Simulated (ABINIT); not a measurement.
Runs of ABINIT 10.8.3 (patched build) on ScF3. Symmetry: Pm-3m, No. 221, cubic system. The conventional cell has a = 4.012 Å, b = 4.012 Å, c = 4.012 Å, α = 90.00°, β = 90.00°, γ = 90.00°. Sc (site symmetry m-3m) is surrounded by 6 F at 2.01 Å. Around F (site symmetry 4/mmm) lie 2 Sc at 2.01 Å. 

```tsv
task	level	potentials or basis	k mesh	mesh quality	gap on the mesh (eV)	pressure (GPa)
band structure	rPW86PBE	JTH PAW PBE v2.0	7 × 7 × 7	not flagged	6.35	4.8
single point	PBEsol	JTH PAW PBE v2.0	4 × 4 × 4	not flagged	6.28	0.9
band structure	LDA-PZ	JTH PAW LDA v2.0	7 × 7 × 7	not flagged	(a)	-2.9
single point	PBEsol	JTH PAW PBE v2.0	3 × 3 × 3	coarse	6.42	(c)
band structure	BLYP	JTH PAW PBE v2.0	7 × 7 × 7	not flagged	(b)	5.2
```

Alike in all rows: no spin polarisation; cell as given; cutoff (eV) 626; smearing fermi-dirac 0.05 eV.

Question: Estimate the missing entries.

Answer: (a) 6.24; (b) 6.37; (c) 1.0.

Caveats: some runs use coarse meshes; the atomic spheres overlap; the PAW data sets were made with another functional, which shifts forces and pressure a little (some runs); an odd mesh through Γ misses points on the zone boundary, where band edges often lie (some runs).

Runs at the PBE level aren't shown here.

Wall time of the runs with 4 atoms in the input: PBEsol single point (2 runs), 28 to 44 s each; LDA-PZ band structure, 82 s; rPW86PBE band structure, 1.8 min; BLYP band structure, 1.9 min. They ran on one thread of Arm Neoverse V2. Launch command: `abinit run.abi > log 2>&1`. This isn't a like-for-like benchmark. The hosts were shared with other jobs, which can slow a run.
